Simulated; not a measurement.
Clusters are cut from relaxed bulk YS (Fm-3m, 21.14 Å³/atom, gap on the mesh 0.00 eV) and relaxed in a periodic box with vacuum; the excess energy counts from that bulk.

Level of theory: DFT PBE, scalar-relativistic, plane waves, PAW.

Cutoff 420 eV; k points 1×1×1 on the computed 12-atom cell (Γ-centred); Gaussian smearing, width 0.05 eV; collinear spin from starting moments 1.2 1.2 0.4 0.4 1.2 1.2 0.4 0.4 1.2 0.4 1.2 0.4 μB.

Start (Y6S6, sphere cut):

```xyz
12
Lattice="11.3000 0.0000 0.0000 0.0000 14.3000 0.0000 0.0000 0.0000 14.6000" Properties=species:S:1:pos:R:3 pbc="T T T"
Y     4.2676    4.3851    7.3000
Y     4.2676    9.9149    7.3000
S     7.0324    4.3851    7.3000
S     7.0324    9.9149    7.3000
Y     4.2676    7.1500    4.5351
Y     4.2676    7.1500   10.0649
S     7.0324    7.1500    4.5351
S     7.0324    7.1500   10.0649
Y     7.0324    4.3851   10.0649
S     4.2676    4.3851   10.0649
Y     7.0324    7.1500    7.3000
S     4.2676    7.1500    7.3000
```

Task: Relax it.

Result: The free energy falls by 308 meV/atom.

| Property | Result |
| --- | --- |
| excess energy (eV per host atom) | 1.118 |
| gap on the mesh (eV) | 0.27 |
| size of the moment (μB per cell) | 2.00 |

Relaxed structure:
```
CELL_PARAMETERS angstrom
11.30000 0.00000 0.00000
0.00000 14.30000 0.00000
0.00000 0.00000 14.60000
ATOMIC_POSITIONS crystal
Y 0.43591 0.35537 0.47915
Y 0.36463 0.68584 0.48083
S 0.66231 0.29386 0.51635
S 0.56656 0.65247 0.54694
Y 0.36441 0.51944 0.31795
Y 0.43592 0.52129 0.64170
S 0.56646 0.45218 0.35068
S 0.66233 0.48326 0.70194
Y 0.59943 0.31653 0.67967
S 0.37799 0.33505 0.66155
Y 0.67142 0.48810 0.51167
S 0.29263 0.50991 0.49032
```

Each run keeps its start's symmetry and one magnetic start, so lower states can exist.

Time: 90 s on 4 threads of AMD EPYC 9R45 96-Core Processor (Zen 5), on a shared host, peak memory 2 GiB.